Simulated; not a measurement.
Crystal: MnAlGe.

```
Ge Mn Al
1.0
     3.91400    0.00000    0.00000
     0.00000    3.91400    0.00000
     0.00000    0.00000    5.93300
Ge Mn Al
2 2 2
Direct
  0.00000 0.50000 0.72000
  0.50000 0.00000 0.28000
  0.50000 0.50000 0.00000
  0.00000 0.00000 0.00000
  0.00000 0.50000 0.27300
  0.50000 0.00000 0.72700
```

Alike in all runs: program unnamed; functional PBEsol; potentials or basis built-in PAW; cutoff 420 eV (not typed: the program's choice for these potentials); k mesh 7 × 7 × 5; occupations fermi-dirac, width 0.05 eV.

Starts and where they ended:

| start | free energy over the lowest (meV/atom) | net moment (μB) | site or absolute moments (μB) | gap |
| --- | --- | --- | --- | --- |
| collinear spin, ferromagnetic start of up to 5.5 μB | 0.0 | 3.45 | Ge -0.05; Mn +1.75; Al -0.02 | none (metal or under the smearing width) |
| collinear spin, ferrimagnetic start of up to 4 μB | 0.0 | 3.45 | Ge -0.05; Mn +1.75; Al -0.02 | none (metal or under the smearing width) |
| no spin polarisation | 92.8 | - | - | none (metal or under the smearing width) |
| collinear spin, random start of up to 1.98 μB | 0.0 | -3.45 | Ge +0.05; Mn -1.75; Al +0.02 | none (metal or under the smearing width) |
| collinear spin, ferromagnetic start of up to 4 μB | 0.0 | 3.45 | Ge -0.05; Mn +1.75; Al -0.02 | none (metal or under the smearing width) |
| collinear spin, antiferromagnetic start of up to 4 μB | 54.0 | 0.00 | Ge +0.00; Mn +2.06, -2.06; Al +0.00 | none (metal or under the smearing width) |

The spin-polarised runs without a constraint all converged, yet they end up to 54 meV/atom apart: a converged run can sit in a state that isn't the lowest. Allowing spin polarisation gains 93 meV/atom. A still lower state may exist.

Caveats: the starting moments weren't kept (some runs); the magnetic or orbital state may not be the lowest (some runs).

Run times: 6 timed runs behind this (PBEsol single point; inputs of 6 atoms) took 3.5 to 80 s of wall time each (median 17 s), on 2 threads of Arm Neoverse V1. Launch command: `dft run input.yaml --threads 2 --pin off --max-ram 5632MiB --backend cpu --events-out ev --progress --plain --runs-dir out`. The hosts were shared, and the program was a development build.
